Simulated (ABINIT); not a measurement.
Write the native input for ABINIT 10.8.3 (patched build) that does the following.

```yaml
Task: single point
Functional: PBE
Potentials_or_basis: JTH PAW PBE v2.0
Cutoff: 626 eV
k_mesh: 8 × 8 × 8
Occupations: fermi-dirac, width 0.05 eV
Spin: no spin polarisation
Fine-grid_cutoff: 1224.51 eV
Exchange_and_correlation_inside_the_PAW_spheres: full angular mesh (pawxcdev 0, this build's default; the released program takes 1)
```

Crystal: LuSb.

```
Lu Sb
1.0
     0.00000    3.03933    3.03933
     3.03933    0.00000    3.03933
     3.03933    3.03933    0.00000
Lu Sb
1 1
Direct
  0.00098 0.99468 0.00556
  0.49216 0.50005 0.50935
```

The cell is a database's computed one.

The cell isn't the ideal one: atoms moved at random, drawn with an rms of 0.05 Å.

The input as run:

run.abi

```
# Pseudopotentials
pp_dirpath "./"
pseudos "Lu.GGA_PBE-JTH.xml, Sb.GGA_PBE-JTH.xml"

# Structure
acell 4.2982629071 4.2982629071 4.2982629071 Angstrom
rprim
     0.0000000000     0.7071067812     0.7071067812
     0.7071067812     0.0000000000     0.7071067812
     0.7071067812     0.7071067812     0.0000000000
ntypat 2
znucl 71 51
natom 2
typat 1 2
xred
     0.0009820000    -0.0053230000     0.0055600000
     0.4921640000     0.5000520000     0.5093510000
chkprim 0
chksymtnons 0
tolsym 1.0e-6

# Plane-wave basis
ecut 23.0
pawecutdg 45.0

# k points
kptopt 1
ngkpt 8 8 8
nshiftk 1
shiftk 0.0 0.0 0.0

# Exchange and correlation
ixc 11

# Bands and occupations
nband 24
occopt 3
tsmear 0.05 eV

# SCF cycle
nstep 100
tolvrs 1.0e-9

# Output
iomode 3
prtwf 0
prteig 0
prtebands 0
enunit 1
prtden 1
prtvha 1
prtvclmb 1
prtpot 1
```

Potentials or basis: JTH PAW PBE v2.0.

Command:

```console
$ abinit run.abi > log 2>&1
```

Results of the run:

```yaml
Pressure: 0.2 GPa
Largest_force: 0.172 eV/Å
Band_gap_on_the_k_mesh: none (metal or under the smearing width)
Valence_electrons_inside_the_program's_atomic_spheres: Lu 22.63; Sb 12.63
```

Wall time 13 min on 1 thread of AMD EPYC 7R43 64-Core Processor (Zen 3), with other jobs on the host, peak memory 0.58 GiB.
